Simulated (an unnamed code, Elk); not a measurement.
Deforming CdS

```
CELL_PARAMETERS angstrom
0.00000 2.94295 2.94295
2.94295 0.00000 2.94295
2.94295 2.94295 0.00000
ATOMIC_POSITIONS crystal
Cd 0.00000 0.00000 0.00000
S 0.75000 0.75000 0.75000
```

Atom numbers follow the list: Cd1, S2.

Structure from Materials Project entry mp-2469 (possibly hypothetical), not relaxed further.

All numbers below come from DFT, PBE, all-electron APW+lo, Dirac cores, scalar-relativistic bands in Elk 11.2.3 with local patches.

Sampling and basis: a Γ-centred 7×7×7 k mesh, Fermi–Dirac smearing of 0.0272 eV, R·Kmax = 8 on the mean sphere radius, lmax = 10, no spin polarisation; local orbitals for empty d or f shells were added to the species files; the unnamed code's LAPW agrees with Elk's plain run of this crystal within 0.15 eV in the gap (where the two part, Elk's levels and gaps are left out).

Semilocal functionals give too small gaps.

x, y and z are the Cartesian axes of the cell as listed; fractional coordinates follow a strain, and an engineering shear is twice the off-diagonal strain component.

Vzz stands for the principal value of largest size of the field-gradient tensor, whatever its axis.

Spin–orbit coupling is left out, which moves gradients at and beside heavy atoms by some per cent and at worst by a factor of two.

With equal xy, yz and zx engineering shear strains of -3 %: Vzz in 10²¹ V/m²: Cd1 0 → -3.15 (η = 0.00), S2 0 → -0.65 (η = 0.00); gap on the k mesh 1.08 → 1.01 eV.

With this change (equal xy, yz and zx engineering shear strains of -1 %), what becomes of the field gradients and gap?

Vzz in 10²¹ V/m²: Cd1 0 → -1.04 (η = 0.00), S2 0 → -0.22 (η = 0.00); gap on the k mesh 1.08 → 1.06 eV.

With this change (equal xy, yz and zx engineering shear strains of +2 %), what becomes of the field gradients and gap?

Vzz in 10²¹ V/m²: Cd1 0 → 2.05 (η = 0.00), S2 0 → 0.45 (η = 0.00); gap on the k mesh 1.08 → 1.05 eV.

With equal xy, yz and zx engineering shear strains of -2 %: Vzz in 10²¹ V/m²: Cd1 0 → -2.09 (η = 0.00), S2 0 → -0.44 (η = 0.00); gap on the k mesh 1.08 → 1.03 eV.

With this change (equal xy, yz and zx engineering shear strains of +3 %), what becomes of the field gradients and gap?

Vzz in 10²¹ V/m²: Cd1 0 → 3.05 (η = 0.00), S2 0 → 0.69 (η = 0.00); gap on the k mesh 1.08 → 1.03 eV.

Wall-clock times with 2 atoms in the input: unnamed code, 16 s on one thread (processor not recorded). The unnamed code was a development build.
